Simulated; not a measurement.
Input, command and steps of a relaxation.

```yaml
crystal:
  lattice:
    - [5.75633963, 0.0, 0.0]
    - [0.0, 3.73100713, 0.0]
    - [0.0, 0.0, 6.68603992]
  atoms:
    - { symbol: Co, position: [0.86011558, 0.25, 0.06924798] }
    - { symbol: Co, position: [0.36011558, 0.25, 0.43075202] }
    - { symbol: Co, position: [0.13988442, 0.75, 0.93075202] }
    - { symbol: Co, position: [0.63988442, 0.75, 0.56924798] }
    - { symbol: P, position: [0.23178039, 0.25, 0.12091447] }
    - { symbol: P, position: [0.73178039, 0.25, 0.37908553] }
    - { symbol: P, position: [0.76821961, 0.75, 0.87908553] }
    - { symbol: P, position: [0.26821961, 0.75, 0.62091447] }
    - { symbol: W, position: [0.96659893, 0.25, 0.66827366] }
    - { symbol: W, position: [0.46659893, 0.25, 0.83172634] }
    - { symbol: W, position: [0.03340107, 0.75, 0.33172634] }
    - { symbol: W, position: [0.53340107, 0.75, 0.16827366] }
basis:
  ecutwfc: 420
kpoints:
  mp_grid: { grid: [6, 10, 6] }
hamiltonian:
  xc: pbe
scf:
  occupations: { method: gaussian, width: 0.1 }
output:
  forces: true
  stress: true
  eigenvalues: true
relax:
  adjacent_minimum: "off"
  f_tol: 0.005
  max_steps: 80
  cell: { stress_tol: 0.05 }
```

```bash
dft run input.yaml --threads 2 --pin off --max-ram 5120MiB --backend cpu --events-out ev --progress --plain --runs-dir out
```

Theory: DFT PBE, scalar-relativistic, plane waves, PAW.

Of 6 frames 6 are shown, positions in Å and forces in eV/Å; the SCF threshold varies from step to step. Steps run on the plane waves of an earlier cell, with a Pulay correction in the pressure. The basis is chosen afresh for the last frame, the zero of the energies, and at times for earlier ones too; energy and pressure step there, also at an unchanged geometry. Spin polarisation was left out; whether the Co atoms would carry moments isn't shown by this run.

```xyz
12
Lattice="5.7563 0.0000 0.0000 0.0000 3.7310 0.0000 0.0000 0.0000 6.6860" Properties=species:S:1:pos:R:3:forces:R:3 pbc="T T T" step=1 free_energy_over_end_meV_per_atom=4.87 pressure_GPa=6.12
Co    4.9511    0.9328    0.4630   -0.0902    0.0000   -0.0043
Co    2.0729    0.9328    2.8800   -0.0902    0.0000    0.0043
Co    0.8052    2.7983    6.2230    0.0902    0.0000    0.0043
Co    3.6834    2.7983    3.8060    0.0902    0.0000   -0.0043
P     1.3342    0.9328    0.8084    0.0407    0.0000    0.0900
P     4.2124    0.9328    2.5346    0.0407    0.0000   -0.0900
P     4.4221    2.7983    5.8776   -0.0407    0.0000   -0.0900
P     1.5440    2.7983    4.1515   -0.0407    0.0000    0.0900
W     5.5641    0.9328    4.4681    0.1234    0.0000    0.1151
W     2.6859    0.9328    5.5610    0.1234    0.0000   -0.1151
W     0.1923    2.7983    2.2179   -0.1234    0.0000   -0.1151
W     3.0704    2.7983    1.1251   -0.1234    0.0000    0.1151
12
Lattice="5.8023 0.0000 0.0000 0.0000 3.7542 0.0000 0.0000 0.0000 6.7308" Properties=species:S:1:pos:R:3:forces:R:3 pbc="T T T" step=2 free_energy_over_end_meV_per_atom=0.42 pressure_GPa=-0.13
Co    4.9904    0.9385    0.4696   -0.0995    0.0000    0.0109
Co    2.0893    0.9385    2.8958   -0.0995    0.0000   -0.0109
Co    0.8119    2.8156    6.2612    0.0995    0.0000   -0.0109
Co    3.7130    2.8156    3.8349    0.0995    0.0000    0.0109
P     1.3410    0.9385    0.8122    0.1080    0.0000    0.0360
P     4.2421    0.9385    2.5532    0.1080    0.0000   -0.0360
P     4.4613    2.8156    5.9186   -0.1080    0.0000   -0.0360
P     1.5602    2.8156    4.1776   -0.1080    0.0000    0.0360
W     5.6136    0.9385    4.4990    0.0018    0.0000   -0.0362
W     2.7125    0.9385    5.5971    0.0018    0.0000    0.0362
W     0.1887    2.8156    2.2317   -0.0018    0.0000    0.0362
W     3.0898    2.8156    1.1337   -0.0018    0.0000   -0.0362
12
Lattice="5.7870 0.0000 0.0000 0.0000 3.7554 0.0000 0.0000 0.0000 6.7431" Properties=species:S:1:pos:R:3:forces:R:3 pbc="T T T" step=3 free_energy_over_end_meV_per_atom=0.19 pressure_GPa=-0.01
Co    4.9734    0.9388    0.4694   -0.0196    0.0000    0.0243
Co    2.0799    0.9388    2.9022   -0.0196    0.0000   -0.0243
Co    0.8136    2.8165    6.2737    0.0196    0.0000   -0.0243
Co    3.7071    2.8165    3.8409    0.0196    0.0000    0.0243
P     1.3410    0.9388    0.8153    0.0521    0.0000    0.0304
P     4.2345    0.9388    2.5563    0.0521    0.0000   -0.0304
P     4.4460    2.8165    5.9278   -0.0521    0.0000   -0.0304
P     1.5525    2.8165    4.1868   -0.0521    0.0000    0.0304
W     5.5974    0.9388    4.5076    0.0313    0.0000   -0.0044
W     2.7039    0.9388    5.6070    0.0313    0.0000    0.0044
W     0.1896    2.8165    2.2355   -0.0313    0.0000    0.0044
W     3.0831    2.8165    1.1360   -0.0313    0.0000   -0.0044
12
Lattice="5.7854 0.0000 0.0000 0.0000 3.7578 0.0000 0.0000 0.0000 6.7408" Properties=species:S:1:pos:R:3:forces:R:3 pbc="T T T" step=4 free_energy_over_end_meV_per_atom=0.16 pressure_GPa=0.01
Co    4.9724    0.9395    0.4709    0.0084    0.0000   -0.0193
Co    2.0797    0.9395    2.8995    0.0084    0.0000    0.0193
Co    0.8130    2.8183    6.2699   -0.0084    0.0000    0.0193
Co    3.7057    2.8183    3.8413   -0.0084    0.0000   -0.0193
P     1.3441    0.9395    0.8178   -0.0034    0.0000   -0.0240
P     4.2368    0.9395    2.5526   -0.0034    0.0000    0.0240
P     4.4413    2.8183    5.9230    0.0034    0.0000    0.0240
P     1.5486    2.8183    4.1882    0.0034    0.0000   -0.0240
W     5.5979    0.9395    4.5058   -0.0070    0.0000    0.0021
W     2.7052    0.9395    5.6054   -0.0070    0.0000   -0.0021
W     0.1875    2.8183    2.2350    0.0070    0.0000   -0.0021
W     3.0802    2.8183    1.1354    0.0070    0.0000    0.0021
12
Lattice="5.7853 0.0000 0.0000 0.0000 3.7565 0.0000 0.0000 0.0000 6.7429" Properties=species:S:1:pos:R:3:forces:R:3 pbc="T T T" step=5 free_energy_over_end_meV_per_atom=0.15 pressure_GPa=0.00
Co    4.9725    0.9391    0.4703    0.0010    0.0000    0.0000
Co    2.0799    0.9391    2.9011    0.0010    0.0000    0.0000
Co    0.8128    2.8174    6.2726   -0.0010    0.0000    0.0000
Co    3.7055    2.8174    3.8418   -0.0010    0.0000    0.0000
P     1.3442    0.9391    0.8167    0.0010    0.0000   -0.0012
P     4.2369    0.9391    2.5548    0.0010    0.0000    0.0012
P     4.4411    2.8174    5.9262   -0.0010    0.0000    0.0012
P     1.5485    2.8174    4.1882   -0.0010    0.0000   -0.0012
W     5.5976    0.9391    4.5076   -0.0004    0.0000    0.0028
W     2.7050    0.9391    5.6068   -0.0004    0.0000   -0.0028
W     0.1877    2.8174    2.2353    0.0004    0.0000   -0.0028
W     3.0804    2.8174    1.1362    0.0004    0.0000    0.0028
12
Lattice="5.7853 0.0000 0.0000 0.0000 3.7565 0.0000 0.0000 0.0000 6.7429" Properties=species:S:1:pos:R:3:forces:R:3 pbc="T T T" step=6 free_energy_over_end_meV_per_atom=0.00 pressure_GPa=0.02
Co    4.9725    0.9391    0.4703    0.0011    0.0000    0.0001
Co    2.0799    0.9391    2.9011    0.0011    0.0000   -0.0001
Co    0.8128    2.8174    6.2726   -0.0011    0.0000   -0.0001
Co    3.7055    2.8174    3.8418   -0.0011    0.0000    0.0001
P     1.3442    0.9391    0.8167    0.0010    0.0000   -0.0012
P     4.2369    0.9391    2.5548    0.0010    0.0000    0.0012
P     4.4411    2.8174    5.9262   -0.0010    0.0000    0.0012
P     1.5485    2.8174    4.1882   -0.0010    0.0000   -0.0012
W     5.5976    0.9391    4.5076   -0.0005    0.0000    0.0027
W     2.7050    0.9391    5.6068   -0.0005    0.0000   -0.0027
W     0.1877    2.8174    2.2353    0.0005    0.0000   -0.0027
W     3.0804    2.8174    1.1362    0.0005    0.0000    0.0027
```

It took 3.5 min on 2 threads of Arm Neoverse V2 (shared host), peak memory 1.1 GiB.

Spin–orbit coupling is left out, which can shift energies with elements as heavy as these.